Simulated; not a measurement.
# TiClO: a single point and what it writes

One self-consistent run on TiClO (a borrowed structure type, volume estimated), nothing relaxed, to see gap or metal, charges, bonding, and the stress on the cell.

Method: DFT, PBE, no spin polarisation, plane waves, PAW.

**The experiment to reproduce.**

Orthorhombic TiOCl (*Pmmn*) is built of buckled Ti–O bilayers parallel to $ab$ and separated by chlorine layers, with each Ti$^{3+}$ ion in a distorted TiO$_4$Cl$_2$ octahedron [7]. Single-crystal X-ray diffraction at 295 K gives, within a ribbon along $b$, Ti–O $2.187(2)$ Å and Ti–Cl $2.393(1)$ Å, with angles Ti–O–Ti $100.2(1)^\circ$ and Ti–Cl–Ti $89.0(1)^\circ$ [1]. Between neighbouring ribbons Ti–O is shorter, $1.958(1)$ Å, Ti–Ti is $3.172(1)$ Å, and the Ti–O–Ti angle along $a$ opens to $149.5(2)^\circ$ [1].

The Ti spins form chains along $b$. The high-temperature susceptibility, after subtraction of a defect Curie term and a constant, follows a uniform $S=1/2$ Heisenberg chain with $J = 676$ K for $H = J\sum \mathbf{S}_i\cdot\mathbf{S}_j$ [10]. On cooling, an incommensurate spin-Peierls phase sets in at 91 K, and a first-order lock-in to the commensurate dimerized state follows at 67 K [9]. The undistorted *Pmmn* cell is therefore not the ground state, which matters for any zero-kelvin comparison.

Compression is strongly anisotropic. At 6 K, in the spin-Peierls phase, the zero-pressure linear compressibility along $a$ is $1.245(1)\times10^{-3}$ GPa$^{-1}$, and it is about five times larger along $b$ and ten times larger along $c$ [3]. A room-temperature powder study in helium gives a bulk modulus of 31 GPa with $B' = 6.7(3)$ [7], and the 6 K crystal data give 34 GPa [3]. Another room-temperature powder study, fitted below 9.5 GPa, gives $67(4)$ GPa [4], which is unusually high beside these two.

At 6 K and 12.3 GPa the pseudo-orthorhombic cell of the spin-Peierls phase measures $3.729(5)$ Å along $a$, $3.141(4)$ Å along $b$ (ignoring the doubling) and $7.27(22)$ Å along $c$ [3]. On increasing pressure, a first-order transition at $13.1(1)$ GPa leads to an incommensurate phase. Its pseudo-orthorhombic cell edges are 3.746(11) Å along $a$, 3.150(8) Å along $b$ and 6.94(57) Å along $c$ [3]. The source notes that $a$ grows across the transition [3], though the step of 0.017 Å is little more than the combined uncertainty.

At room temperature, Raman spectra with in-plane polarization show the three expected $A_g$ modes, which move atoms along $c$, at 203, 365 and 430 cm$^{-1}$ [2]. Infrared reflectivity gives strong peaks at 438 cm$^{-1}$ for $E\parallel a$ and 294 cm$^{-1}$ for $E\parallel b$, a sharp feature near 104 cm$^{-1}$ along $a$ and a broad one at 177 cm$^{-1}$ along $b$ [6]. More absorptions appear than the two per axis that *Pmmn* allows, so the weaker pair is less securely assigned.

In room-temperature transmittance, excitations between crystal-field-split Ti 3d levels lie at 0.66 eV ($E\parallel a$) and 1.53 eV ($E\parallel b$) [7]. A reference work quotes an experimental gap of 1.80 eV [8]; the transmittance is strongly suppressed above about 2 eV [7]. Photoemission near 370 K, where charging is almost negligible, puts the Ti 3d maximum 1.45 eV below the silver Fermi edge [5]. At 325 K this peak disperses by $0.12(3)$ eV along $a$ [5]. Along $b$ the width is $0.17(1)$ eV out to about half of $\Gamma Y$, and $0.47(5)$ eV from the peak maximum to the first moment of the spectrum at $Y$ [5].

Sources

[1] "Spin-Peierls transition in TiOCl" (2005, arXiv:cond-mat/0503203)
[2] "Giant phonon anomalies in the pseudo-gap phase of TiOCl" (2003, arXiv:cond-mat/0307502)
[3] "Pressure-induced Spin-Peierls to Incommensurate Charge-Density-Wave Transition in the Ground State of TiOCl" (2009, arXiv:0908.0518)
[4] "Enhanced dimerization of TiOCl under pressure: spin-Peierls - to - Peierls transition" (2008, arXiv:0806.0230)
[5] "One-dimensional versus two-dimensional correlation effects in the oxyhalides TiOCl and TiOBr" (2006, arXiv:cond-mat/0610106)
[6] "Infrared optical properties of the spin-1/2 quantum magnet $TiOCl$" (2003, arXiv:cond-mat/0308273)
[7] "Mott-Hubbard gap closure and structural phase transition in the oxyhalides TiOBr and TiOCl under pressure" (2008, arXiv:0806.2396)
[8] a printed reference work, on first-principles study of layered transition-metal oxyhalide magnets
[9] "Zero-field incommensurate spin-Peierls phase with interchain frustration in TiOCl" (2005, arXiv:cond-mat/0503409)
[10] "Orbital order in the low-dimensional quantum spin system TiOCl probed by ESR" (2003, arXiv:cond-mat/0305317)

The values used for the comparison:

“Unusual quasi-one-dimensional electron dispersions in the spin-1/2 quantum magnet TiOCl”, 2005, arxiv:cond-mat/0506203 quotes, for a bulk crystal of TiClO: band gap 2 eV (optical).

How close the calculation comes is told below.

**1. The cell**

It takes space group Pmmn (No. 59, orthorhombic). The conventional cell has a = 3.317 Å, b = 3.799 Å, c = 7.951 Å, α = 90.00°, β = 90.00°, γ = 90.00°. Ti (site symmetry mm2) has 4 O at 1.98 to 2.09 Å and 2 Cl at 2.37 Å as nearest neighbours. Cl (site symmetry mm2) is surrounded by 2 Ti at 2.37 Å. O (site symmetry mm2) is surrounded by 4 Ti at 1.98 to 2.09 Å.

Structure file:

```xyz
6
Lattice="3.7994 0.0000 0.0000 0.0000 3.3170 0.0000 0.0000 0.0000 7.9507" Properties=species:S:1:pos:R:3 pbc="T T T"
Ti    0.0000    1.6585    0.9127
Ti    1.8997    0.0000    7.0380
Cl    0.0000    0.0000    2.6070
Cl    1.8997    1.6585    5.3437
O     0.0000    0.0000    7.5866
O     1.8997    1.6585    0.3641
```

The run starts from a saved solution of this cell (checkpoint.read), perhaps found on another mesh.

**2. Self-consistent run**

Contents of input.yaml:

```yaml
crystal:
  lattice:
    - [3.799447, 0.0, 0.0]
    - [0.0, 3.316977, 0.0]
    - [0.0, 0.0, 7.950694]
  atoms:
    - { symbol: Ti, position: [0.0, 0.5, 0.1148] }
    - { symbol: Ti, position: [0.5, 0.0, 0.8852] }
    - { symbol: Cl, position: [0.0, 0.0, 0.3279] }
    - { symbol: Cl, position: [0.5, 0.5, 0.6721] }
    - { symbol: O, position: [0.0, 0.0, 0.9542] }
    - { symbol: O, position: [0.5, 0.5, 0.0458] }
  symmetry: { tolerance: 0.0003 }
kpoints:
  mp_grid: { grid: [9, 10, 5], shift: [0, 0, 0] }
  band_path:
    path:
      - [0.0, 0.0, 0.0]
      - [0.0, 0.5, 0.0]
      - [-0.5, 0.5, 0.0]
      - [-0.5, 0.0, 0.0]
      - [0.0, 0.0, 0.0]
      - [0.0, 0.0, 0.5]
      - [0.0, 0.5, 0.5]
      - [-0.5, 0.5, 0.5]
      - [-0.5, 0.0, 0.5]
      - [0.0, 0.0, 0.5]
      - [0.0, 0.5, 0.0]
    npoints: 6
magnetization:
  spin_polarized: false
scf:
  occupations: { method: fermi_dirac, width: 0.0168 }
  lower_state_search: "off"
  max_iter: 200
hamiltonian:
  pseudopotentials: { kind: paw }
  xc: pbe
basis:
  ecutwfc: 420
  fft_grid_basis: typed
output:
  forces: true
  stress: true
  eigenvalues: true
  bader: true
  populations: true
  elf: true
  write_potential: true
  volumetric_format: npy
  dos:
    e_range: [-12, 8]
    de: 0.05
    projected: { site_lists: { Cl: [Cl], O: [O], Ti: [Ti] } }
checkpoint:
  read: saved_state
```

Standard output, shortened:

```text
Warning: checkpoint.read: basis.xc_grid differs: saved 1, current 2 (points along each axis for each point of the dense box; where the key is left out runs that use forces, runs that use the stress, dielectric runs by a finite field, finite-displacement phonons, runs of [...]
Warning: RAYON_NUM_THREADS=1 ignored (pool sized by the plan → 1); use --threads N
[...]
Pseudopotentials: kind: paw
Pseudopotential: Ti, paw, valence charge 12, recommended cutoff 420 eV (normal), Ti.paw
Pseudopotential: Cl, paw, valence charge 7, recommended cutoff 420 eV (normal), Cl.paw
Pseudopotential: O, paw, valence charge 6, recommended cutoff 420 eV (normal), O.paw
Functional definition: PBE
[...]
Crystal: 6 atoms, lattice volume = 100.200 Å³
Basis set: ecut = 420 eV, 1969 PW (Γ), exchange–correlation on 54×48×108 points (8 copies of the dense FFT grid, shifted against one another)
Bands: 31, of which v1, the nominal top of the filled ones, is band 25 counted from 1 (24 counted from 0)
Symmetry: 8 space group operations
Space group: Pmmn (ITA 59), of the structure as read, at distance tolerance 1.4e-3 Å
k-points: 90 of 450
[...]
SCF iter   1: F=—  HF=-8301.667260 eV  |F-HF|=—  |Δ(HF+E_count)|=         —  Δρ=7.47e-3  dr2=2.80e-2  ethr=5.64e-5  ⟨swp⟩=1.9  Hψ=15756  notcnv=0
[...]
SCF iter   8: F=-8301.665031 eV  HF=-8301.665031 eV  |F-HF|=5.05e-8  |Δ(HF+E_count)|=   1.76e-7  Δρ=1.05e-5  dr2=7.75e-8  ethr=2.00e-10  ⟨swp⟩=7.1  Hψ=19992  notcnv=0
the search or the solves at the SCF's close seem to have found levels that the self-consistency loop had missed (the run counts 2). By its estimate they hold under 1e-12 electrons; where the run keeps them, the occupations were computed again with them
[...]
NSCF: frozen V_eff on 61 k-points
SCF converged after 8 iterations
Free energy (F): -8301.665031 eV
[...]
E sigma→0 (E₀):  -8301.659198 eV
Entropy (-TS):   -0.011666 eV (-1.944 meV/atom)
Fermi energy:    8.659770 eV
[...]
--- Forces (eV/Å), atoms counted from 1 ---
  atom   1  Ti     0.00000000     0.00000000    -0.01178494
  atom   2  Ti     0.00000000    -0.00000000     0.01178494
  atom   3  Cl     0.00000000     0.00000000     0.51665335
  atom   4  Cl     0.00000000    -0.00000000    -0.51665335
  atom   5  O      0.00000000    -0.00000000    -1.01177101
  atom   6  O      0.00000000     0.00000000     1.01177101
[...]
--- Stress (GPa, compression-positive) ---
        3.545452       0.000000      -0.000000
        0.000000       3.112350       0.000000
       -0.000000       0.000000       7.042727
  P = ⅓ Tr σ = 4.5668 GPa (45.668 kbar)
--- Band table (eV; the first three rows and the last of 90) ---
[...]
--- Löwdin populations: 6 sites ---
  site symbol       q [e]
     0     Ti     10.9376
     1     Ti     10.9376
     2     Cl      7.2676
     3     Cl      7.2676
     4      O      6.6963
     5      O      6.6963
  spilling = 0.003939 (of n_electrons = 50.000000)
--- Bader charges: 6 sites ---
  site symbol  charge [e]  shift [e]
     0     Ti      1.9002     0.0010
     1     Ti      1.9002     0.0010
     2     Cl     -0.6302     0.0002
     3     Cl     -0.6302     0.0002
     4      O     -1.2700     0.0012
     5      O     -1.2700     0.0012
  estimated error of the sums over rays = 4.3e-4 e
```

Run time: 1.8 min. Hardware: 1 thread of an x86-64 CPU, shared host; peak memory 0.63 GiB.

**3. How far from equilibrium**

Sizes of the largest forces and where they point against the nearest neighbour:

```tsv
atom	force (eV/Å)	nearest	distance (Å)	direction
O5	1.012	Ti2	1.98	(others are as near)
O6	1.012	Ti1	1.98	(others are as near)
Cl3	0.517	Ti1	2.37	(others are as near)
Cl4	0.517	Ti2	2.37	(others are as near)
Ti2	0.012	O5	1.98	(others are as near)
Ti1	0.012	O6	1.98	(others are as near)
```

Principal stresses (compression positive): 3.11, 3.55, 7.04 GPa; their mean, the pressure, is 4.57 GPa.

**4. The band path (bands.tsv)**

From bands.tsv, levels at the corners of the path, in eV from the Fermi level:

```tsv
point	band 25	band 26	band 27	band 28	band 29	band 30
Γ	-0.59	-0.29	-0.14	0.53	1.19	1.55
X	0.14	0.14	0.59	0.59	0.87	0.87
S	0.04	0.04	0.47	0.47	1.02	1.02
Y	-0.41	-0.41	0.69	0.69	0.81	0.81
Γ	-0.59	-0.29	-0.14	0.53	1.19	1.55
Z	-0.59	-0.23	-0.16	0.53	1.12	1.61
U	0.14	0.14	0.58	0.58	0.87	0.87
R	0.02	0.02	0.49	0.49	0.96	0.96
T	-0.42	-0.42	0.68	0.68	0.76	0.76
Z	-0.59	-0.23	-0.16	0.53	1.12	1.61
X	0.14	0.14	0.59	0.59	0.87	0.87
```

The same bands between the corners:

```
distance (1/Å)  band 27  band 28
          0.00    -0.14     0.53
          0.32     0.21     0.45
          0.63     0.44     0.60
          0.95     0.59     0.59
          1.22     0.45     0.45
          1.50     0.46     0.46
          1.77     0.47     0.47
          2.09     0.46     0.46
          2.41     0.56     0.56
          2.72     0.69     0.69
          3.00     0.40     0.62
          3.27    -0.19     0.58
          3.55    -0.14     0.53
          3.68    -0.14     0.53
          3.81    -0.15     0.53
          3.94    -0.16     0.53
          4.26     0.24     0.47
          4.57     0.36     0.62
          4.89     0.58     0.58
          5.17     0.42     0.42
          5.44     0.46     0.46
          5.72     0.49     0.49
          6.03     0.56     0.56
          6.35     0.66     0.66
          6.66     0.68     0.68
          6.94     0.39     0.52
          7.22    -0.18     0.58
          7.49    -0.16     0.53
          7.83     0.23     0.47
          8.18     0.42     0.61
          8.52     0.59     0.59
```

**5. States by energy**

Counts of states in windows (eV from the Fermi level; tetrahedra), total and projected:

```tsv
from	to	total	Cl p	O p	Ti d
-8.0	-7.0	3.99	0.33	2.69	0.71
-7.0	-6.0	6.14	1.96	2.85	1.09
-6.0	-5.0	5.42	3.09	1.55	0.59
-5.0	-4.0	7.79	5.21	2.04	0.41
-4.0	-3.0	0.01	0.01	0.00	0.00
-3.0	-2.0	0.00	0.00	0.00	0.00
-2.0	-1.0	0.00	0.00	0.00	0.00
-1.0	0.0	1.74	0.05	0.10	1.53
0.0	1.0	9.65	0.40	0.49	8.52
```

The bands computed are complete only to about 1.7 eV above the Fermi level.

**6. Atomic charges**

Gathered by element (positive charge: electrons given up): Löwdin charges also hold the electrons that the projection spills.

```tsv
element	atoms	Bader charge (e)	Bader volume (Å³)	Löwdin charge (e)
Ti	2	+1.90	8.6	+1.06
Cl	2	-0.63	29.2	-0.27
O	2	-1.27	12.3	-0.70
```

The Löwdin projection spills 0.4 % of the electrons and depends on the orbitals chosen; where it disagrees with Bader's partition, neither is an observable.

**7. Real-space fields**

Maps in the plane spanned by b and c at height 0.500 along a (axes of the input's cell), one cell: b runs left to right (10 points from zero), c bottom to top (24 points), 90° apart. Near the nuclei they are pseudo-fields.

Valence density. Ten steps from '0' (0.00 e/Å³) to '9' (10.10 e/Å³), finer at the low end (step k begins (100^(k/10) - 1)/99 of the way up):
```
8743555347
9963232369
9973222379
9853222358
6533444335
2334565433
2245656542
1246505642
1135656531
0124555421
0012333210
0001111100
0000000000
0000000000
0000000000
0000000000
0000000000
0000000000
0000111000
0011232110
0013565310
1125787521
1235898532
4335787533
```

ELF. Ten even steps from '0' (0.00) to '9' (0.90):
```
8613888316
2551242155
0461111164
6631343136
6415888514
1159989951
1389747983
0489626984
0389989983
0179999971
0048999840
0003676300
0000010000
0000000000
0000000000
0000000000
0000000000
0000000000
0000232000
0014676410
0037999730
0158868851
0159727951
4128878821
```

Atoms within 0.2 Å of the plane, in fractions of b and c: Ti at (0.00, 0.89), Cl at (0.50, 0.67), O at (0.50, 0.05).

Scans along the contacts give these minima of the density:

```tsv
contact	length (Å)	minimum at (fraction)	density (e/Å³)	ELF
Ti1–O6	1.977	deep in a PAW sphere	–	–
Cl3–Ti1	2.371	0.55	0.433	0.17
```

```
fraction  Ti1–O6  Cl3–Ti1
     0.2    7.26     1.82
     0.3    3.55      1.5
     0.4    1.17    0.814
     0.5   0.649    0.472
     0.6   0.972    0.513
     0.7    2.14     1.84
     0.8    4.62     5.84
```

(Smooth valence density in e/Å³ at fractions of each contact.)

**8. What came out**

| quantity | value |
| --- | --- |
| largest force | 1.012 eV/Å on O |
| pressure | 4.6 GPa |
| formation energy (elements from separate runs) | -2.25 eV/atom |
| character | metal |
| density of states, mean within 0.25 eV of the Fermi level | 7.3 per eV per cell |
| Bader charges | Ti +1.90, Cl -0.63, O -1.27 e |

What this shows: The cell is metallic; within 0.25 eV of the Fermi level the density of states averages 7.3 per eV per cell, mostly Ti d (87 %). O feels the largest force, 1.01 eV/Å, so the positions are not relaxed. The pressure of 4.6 GPa says the cell is too small, and unequal principal stresses would change its shape. Against the elements' reference phases (Ti hcp, Cl2 molecule, O2 molecule; separate runs with the same functional) the formation energy is -2.25 eV per atom, a bound cell by that test. The compound has a measured gap of 2 eV (optical; quoted in “Unusual quasi-one-dimensional electron dispersions in the spin-1/2 quantum magnet TiOCl”, 2005, arxiv:cond-mat/0506203); with open d or f shells and no spin polarisation, the metallic result here does not describe the real solid.

Caveats: many states at the Fermi level without spin polarisation, so a magnetic state may lie lower.
